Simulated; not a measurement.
TiO2 with arsenic replacing Ti — gradients around a point defect

Defect: arsenic replacing Ti, cell charge +1, 36 atoms; a supercell of TiO2 (rutile type, P4_2/mnm) built from a COD entry, with all atoms left at the host's positions.

```cif
data_Ti11AsO24
_symmetry_space_group_name_H-M 'Pmmm'
_symmetry_Int_Tables_number 47
_cell_length_a 6.4944
_cell_length_b 6.4944
_cell_length_c 8.8722
_cell_angle_alpha 90.000
_cell_angle_beta 90.000
_cell_angle_gamma 90.000
loop_
_atom_site_label
_atom_site_type_symbol
_atom_site_symmetry_multiplicity
_atom_site_Wyckoff_symbol
_atom_site_fract_x
_atom_site_fract_y
_atom_site_fract_z
As As 1 a 0.0000 0.0000 0.0000
Ti2 Ti 2 q 0.0000 0.0000 0.3333
Ti4 Ti 1 f 0.5000 0.5000 0.0000
Ti5 Ti 2 t 0.5000 0.5000 0.3333
Ti7 Ti 2 s 0.5000 0.0000 0.1667
Ti8 Ti 1 d 0.5000 0.0000 0.5000
Ti10 Ti 2 r 0.0000 0.5000 0.1667
Ti11 Ti 1 g 0.0000 0.5000 0.5000
O13 O 2 i 0.3050 0.0000 0.0000
O14 O 4 w 0.3050 0.0000 0.3333
O16 O 2 k 0.8050 0.5000 0.0000
O17 O 4 x 0.8050 0.5000 0.3333
O19 O 4 v 0.5000 0.3050 0.1667
O20 O 2 p 0.5000 0.3050 0.5000
O22 O 4 u 0.0000 0.8050 0.1667
O23 O 2 n 0.0000 0.8050 0.5000
```

One atom of each set is listed.

Level of theory: DFT, PBE, plane waves and PAW, scalar-relativistic, 420 eV cutoff, Γ-centred 3×3×2 k-points, Fermi–Dirac smearing 0.01 eV, cell charge +1.

V_zz is the principal component of the electric field gradient with the largest magnitude, η = (V_xx − V_yy)/V_zz and C_Q = eQV_zz/h.

Moments used: Q(75As) = 311.0 mb; Q(17O) = -25.58 mb; Q(47Ti) = 302.0 mb.

The last gradient column comes from a run on the pure host: its own cell of 6 atoms at the same lattice, PBE, 7×7×11 k-points, atoms as given. Small differences can come from the two k-meshes. Its pressure is 5 GPa.

(1) List the sites by distance from the defect with their parameters.

## Answers

(1) The run is not spin-polarised.

```json
{"site": "As", "atoms alike": "1", "distance (Å)": "0.00", "to the next image (Å)": "6.49", "V_zz (10²¹ V/m²)": "3.06", "η": "0.35", "C_Q (MHz)": "23.0", "V_zz (η) in the pure host": "Ti -2.27 (0.29)"}
{"site": "O22", "atoms alike": "4", "distance (Å)": "1.95", "to the next image (Å)": "5.43", "V_zz (10²¹ V/m²)": "11.44", "η": "0.48", "C_Q (MHz)": "-7.08", "V_zz (η) in the pure host": "2.37 (0.95)"}
{"site": "O13", "atoms alike": "2", "distance (Å)": "1.98", "to the next image (Å)": "4.51", "V_zz (10²¹ V/m²)": "11.61", "η": "0.33", "C_Q (MHz)": "-7.18", "V_zz (η) in the pure host": "2.37 (0.95)"}
{"site": "Ti2", "atoms alike": "2", "distance (Å)": "2.96", "to the next image (Å)": "5.91", "V_zz (10²¹ V/m²)": "-2.41", "η": "0.45", "C_Q (MHz)": "-17.6", "V_zz (η) in the pure host": "-2.27 (0.29)"}
{"site": "O16", "atoms alike": "2", "distance (Å)": "3.49", "to the next image (Å)": "3.49", "V_zz (10²¹ V/m²)": "1.99", "η": "0.51", "C_Q (MHz)": "-1.23", "V_zz (η) in the pure host": "2.37 (0.95)"}
{"site": "O14", "atoms alike": "4", "distance (Å)": "3.56", "to the next image (Å)": "5.40", "V_zz (10²¹ V/m²)": "-2.65", "η": "0.91", "C_Q (MHz)": "1.64", "V_zz (η) in the pure host": "2.37 (0.95)"}
{"site": "Ti7", "atoms alike": "2", "distance (Å)": "3.57", "to the next image (Å)": "3.57", "V_zz (10²¹ V/m²)": "-1.39", "η": "0.42", "C_Q (MHz)": "-10.2", "V_zz (η) in the pure host": "-2.27 (0.29)"}
{"site": "Ti10", "atoms alike": "2", "distance (Å)": "3.57", "to the next image (Å)": "3.57", "V_zz (10²¹ V/m²)": "-2.86", "η": "0.82", "C_Q (MHz)": "-20.9", "V_zz (η) in the pure host": "-2.27 (0.29)"}
{"site": "O19", "atoms alike": "4", "distance (Å)": "4.08", "to the next image (Å)": "4.08", "V_zz (10²¹ V/m²)": "2.33", "η": "0.89", "C_Q (MHz)": "-1.44", "V_zz (η) in the pure host": "2.37 (0.95)"}
{"site": "O17", "atoms alike": "4", "distance (Å)": "4.57", "to the next image (Å)": "4.57", "V_zz (10²¹ V/m²)": "2.07", "η": "0.63", "C_Q (MHz)": "-1.28", "V_zz (η) in the pure host": "2.37 (0.95)"}
{"site": "Ti4", "atoms alike": "1", "distance (Å)": "4.59", "to the next image (Å)": "4.59", "V_zz (10²¹ V/m²)": "-2.41", "η": "0.38", "C_Q (MHz)": "-17.6", "V_zz (η) in the pure host": "-2.27 (0.29)"}
{"site": "O23", "atoms alike": "2", "distance (Å)": "4.61", "to the next image (Å)": "4.61", "V_zz (10²¹ V/m²)": "-2.83", "η": "0.65", "C_Q (MHz)": "1.75", "V_zz (η) in the pure host": "2.37 (0.95)"}
{"site": "Ti8", "atoms alike": "1", "distance (Å)": "5.50", "to the next image (Å)": "5.50", "V_zz (10²¹ V/m²)": "-1.90", "η": "0.00", "C_Q (MHz)": "-13.9", "V_zz (η) in the pure host": "-2.27 (0.29)"}
{"site": "O20", "atoms alike": "2", "distance (Å)": "5.84", "to the next image (Å)": "5.84", "V_zz (10²¹ V/m²)": "2.24", "η": "0.87", "C_Q (MHz)": "-1.39", "V_zz (η) in the pure host": "2.37 (0.95)"}
```

The nearest sites are listed, then the nearest (where missing) and the farthest of each element: 14 of 16 sites, with |V_zz| up to 2.48 on the others.

Against the pure host, among the host's own atoms, the gradient tensor moves most on O22 at 1.95 Å, by 10.74 along its most changed direction (V_zz from 2.37 to 11.44, now along another axis); on O20, the farthest listed (5.84 Å), it moves by 0.21. On O22, O14 and O23 the largest value lies along another axis than in the host, so the two V_zz can't be compared directly.

The impurity has 6 O at 1.95–1.98 Å.

The defect repeats with the cell of 36 atoms, so it feels its images. O16, Ti7, Ti10, O19, O17, Ti4 and O23 and others lie about as near to a second image as to the first, so V_zz and η there (zeros too) aren't those beside a lone defect. A uniform background compensates the cell's charge. The cell keeps the host's lattice, and with the defect in it the PBE pressure is 5 GPa (in a charged cell this depends on the convention for the mean potential). The neighbours have not yet relaxed around the defect (largest force 2.0 eV/Å), and relaxing can change the values around it severalfold. Where η is near 1 the sign of V_zz means little.

Hardware: 1 thread of Arm Neoverse V1 (aarch64; 8 cores open to the job, memory cap 3.0 GiB, no GPU), a shared host with a load of 0.8 a core. Wall time 77 s, CPU time 77 s, peak memory 1 GiB.
